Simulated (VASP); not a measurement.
# NaI: how does this run end? (gap renormalisation by electron-phonon coupling)

NaI, Fm-3m (no. 225), 2 atoms in the cell. PBEsol, electron-phonon self-energy by perturbation theory (Fan-Migdal and Debye-Waller); PAW potentials I, Na_pv (PBE set).

INCAR.step1:
```
  ALGO = Normal
  EDIFF = 1E-8
  EDIFFG = -0.001
  EFERMI = MIDGAP
  ENCUT = 340
  GGA = PS
  IBRION = 2
  ISIF = 3
  ISMEAR = 0
  LASPH = True
  LCHARG = False
  LREAL = False
  LWAVE = False
  NELM = 100
  NSW = 60
  PREC = Accurate
  SIGMA = 0.01
```

INCAR.step2, as INCAR.step1 but for:
```
- EDIFFG = -0.001
- IBRION = 2
- ISIF = 3
- NSW = 60
+ LEPSILON = True
```

INCAR.step3:
```
  ALGO = Normal
  EDIFF = 1E-7
  EFERMI = MIDGAP
  ELPH_POT_GENERATE = True
  ELPH_POT_LATTICE = 0.0000000000 3.1987746316 3.1987746316 3.1987746316 0.0000000000 3.1987746316 3.1987746316 3.1987746316 0.0000000000
  ENCUT = 340
  GGA = PS
  IBRION = 6
  ISMEAR = 0
  KPAR = 2
  LASPH = True
  LCHARG = False
  LREAL = False
  LWAVE = False
  NELM = 100
  NFREE = 2
  NSW = 1
  PHON_BORN_CHARGES = -1.18103 0.00000 0.00000 0.00000 -1.18103 0.00000 0.00000 0.00000 -1.18103 1.18103 0.00000 0.00000 0.00000 1.18103 0.00000 0.00000 0.00000 1.18103
  PHON_DIELECTRIC = 3.48044 0.00000 0.00000 0.00000 3.48044 0.00000 0.00000 0.00000 3.48044
  POTIM = 0.015
  PREC = Accurate
  SIGMA = 0.01
```

INCAR.step4:
```
  ALGO = Normal
  EDIFF = 1E-8
  EFERMI = MIDGAP
  ELPH_IGNORE_IMAG_PHONONS = True
  ELPH_LR = 0
  ELPH_MODE = RENORM
  ELPH_NBANDS = -2
  ELPH_SELFEN_DELTA = 0.01
  ELPH_SELFEN_TEMPS = 0 100 200 300 400 500 600
  ENCUT = 340
  ENCUTLR = 50
  GGA = PS
  IFC_LR = 0
  ISMEAR = 0
  KPAR = 8
  KPOINTS_OPT_MODE = 2
  LASPH = True
  LCHARG = False
  LREAL = False
  LWAVE = False
  NELM = 100
  PREC = Accurate
  SIGMA = 0.01
```

KPOINTS.step1:
```
k-points
0
Gamma
  8 8 8
```

KPOINTS.step2:
```
k-points
0
Gamma
  9 9 9
```

KPOINTS.step3:
```
Automatic mesh
0
Gamma
  2 2 2
  0 0 0
```

KPOINTS.step4:
```
Automatic mesh
0
Gamma
  5 5 5
  0 0 0
```

KPOINTS_ELPH:
```
Automatic mesh
0
Gamma
  4 4 4
  0 0 0
```

POSCAR.step1:
```
NaI
1.0
    0.0000000000      3.2364000000      3.2364000000
    3.2364000000      0.0000000000      3.2364000000
    3.2364000000      3.2364000000      0.0000000000
I Na
1 1
Direct
    0.5000000000      0.5000000000      0.5000000000
    0.0000000000      0.0000000000      0.0000000000
```

POSCAR.step2:
```
I  Na
 1.0000000000000000
     0.0000000000000000    3.1987746316006644    3.1987746316006644
     3.1987746316006644   -0.0000000000000000    3.1987746316006644
     3.1987746316006644    3.1987746316006644   -0.0000000000000000
 I   Na
   1   1
Direct
  0.5000000000000000  0.5000000000000000  0.5000000000000000
  1.0000000000000000  0.0000000000000000  1.0000000000000000
```

POSCAR.step3:
```
I  Na
 1.0000000000000000
     0.0000000000000000    6.3975492632013289    6.3975492632013289
     6.3975492632013289    0.0000000000000000    6.3975492632013289
     6.3975492632013289    6.3975492632013289    0.0000000000000000
 I   Na
   8   8
Direct
  0.2500000000000000  0.2500000000000000  0.2500000000000000
  0.2499999999999999  0.2499999999999999  0.7499999999999999
  0.2499999999999999  0.7499999999999999  0.2500000000000001
  0.2499999999999998  0.7500000000000000  0.7500000000000000
  0.7500000000000000  0.2499999999999999  0.2500000000000000
  0.7500000000000002  0.2499999999999999  0.7499999999999999
  0.7500000000000000  0.7500000000000000  0.2499999999999999
  0.7500000000000000  0.7500000000000000  0.7500000000000000
  0.4999999999999998 -0.0000000000000001  0.5000000000000000
  0.5000000000000001 -0.0000000000000000  0.0000000000000001
  0.5000000000000000  0.5000000000000000  0.4999999999999999
  0.5000000000000001  0.5000000000000001  0.0000000000000001
  0.0000000000000000 -0.0000000000000001  0.5000000000000000
  0.0000000000000001  0.0000000000000000  0.0000000000000001
  0.0000000000000001  0.5000000000000000  0.4999999999999999
  0.0000000000000001  0.5000000000000001  0.0000000000000001
```

Commands (each step's output is kept before the next begins):
```
cat potpaw_PBE.64/I/POTCAR potpaw_PBE.64/Na_pv/POTCAR > POTCAR
cp INCAR.step1 INCAR
cp KPOINTS.step1 KPOINTS
cp POSCAR.step1 POSCAR
mpirun -np 8 vasp_std > vasp.out
cp CONTCAR POSCAR
cp INCAR.step2 INCAR
cp KPOINTS.step2 KPOINTS
cp POSCAR.step2 POSCAR
mpirun -np 8 vasp_std > vasp.out
cp INCAR.step3 INCAR
cp KPOINTS.step3 KPOINTS
cp POSCAR.step3 POSCAR
mpirun -np 8 vasp_std > vasp.out
cp CONTCAR_ELPH POSCAR
cp INCAR.step4 INCAR
cp KPOINTS.step4 KPOINTS
mpirun -np 8 vasp_std > vasp.out
```

## Answer

The run ends normally, but its results are wrong: zero-point change of the fundamental gap -31.02 in place of -46.38 meV; change of the fundamental gap at 300 K -160 in place of -200.4 meV.

Cause: long-range terms off in a polar crystal.

Changes that mend it:
```
(step 4)
- ELPH_LR = 0
- IFC_LR = 0
```

The working inputs serve as the yardstick here. Their own meshes and cutoffs needn't be converged.

Timing: 3 timed runs behind this (inputs of 2 atoms) took 4.2 min to 4.7 h of wall time each, on 8 MPI ranks of AMD EPYC 7R43 (Zen 3). The hosts were shared with other jobs.
